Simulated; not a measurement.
## CdI2 under changes of volume

One of the cells (35.663 Å³/atom); the others are scaled copies at fixed shape and fractional positions:

```xyz
3
Lattice="4.2440 0.0000 0.0000 -2.1220 3.6754 0.0000 0.0000 0.0000 6.8590" Properties=species:S:1:pos:R:3 pbc="T T T"
I     2.1220    1.2251    5.1497
I     0.0000    2.4503    1.7093
Cd    0.0000    0.0000    0.0000
```

| Property | Result |
| --- | --- |
| Program | unnamed code |
| Functional | PBE |
| Potentials or basis | all-electron LAPW, scalar-relativistic |
| Cutoff | 213 eV (chosen from the basis error) |
| Basis error allowed | 0.001 eV/atom |
| k mesh | 7 × 7 × 4 |
| Occupations | fermi-dirac, width 0.05 eV |
| Spin | no spin polarisation |

```csv
volume (Å³/atom),energy over the lowest point (meV/atom),pressure (GPa),gap on the mesh (eV),largest force (eV/Å)
33.523,53.15,4.6,2.47,0.508
34.237,35.13,3.6,2.45,0.368
34.950,21.33,2.7,2.44,0.240
35.663,?,?,?,?
36.377,4.64,1.1,2.40,0.015
37.090,0.97,0.5,2.36,0.084
37.803,0.00,-0.1,2.30,0.175
```

**Question.** What does the run at 35.663 Å³/atom give?

**Answer.** Energy over the lowest point 11.30 meV/atom; pressure 1.9 GPa; gap on the mesh 2.42 eV; largest force 0.122 eV/Å.

Worked out: A Birch-Murnaghan fit of order 3 (a polynomial in V^(-2/3)) to the other rows has its minimum at 37.72 Å³/atom with B0 = V·E''(V) = 29 GPa and B' = 4.9 at fixed shape and positions, which overstates the stiffness. It gives 11.31 meV/atom at 35.663 Å³/atom, against the run's 11.30, and -dE/dV = 1.9 GPa, against 1.9. A parabola through the other rows of the gap, of slope -1.33 eV per unit of ln V there, gives 2.42 eV, against the run's 2.42.

Energies are extrapolated to zero smearing.

Caveats: spin-orbit coupling is left out, which moves the levels of the heavy elements; an odd mesh through Γ misses points on the zone boundary, where band edges often lie; this functional lacks dispersion, which binds the layers, so the pressure and a relaxed spacing across them are unreliable.

Cost: 7 timed runs behind this (PBE single point; inputs of 3 atoms) took 9.9 to 12 s of wall time each (median 11 s), on 2 threads of Arm Neoverse V2. Launch command: `dft run input.yaml --threads 2 --pin off --max-ram 6144MiB --backend cpu --events-out ev --progress --plain --runs-dir out`. The hosts were shared, and the program was a development build.
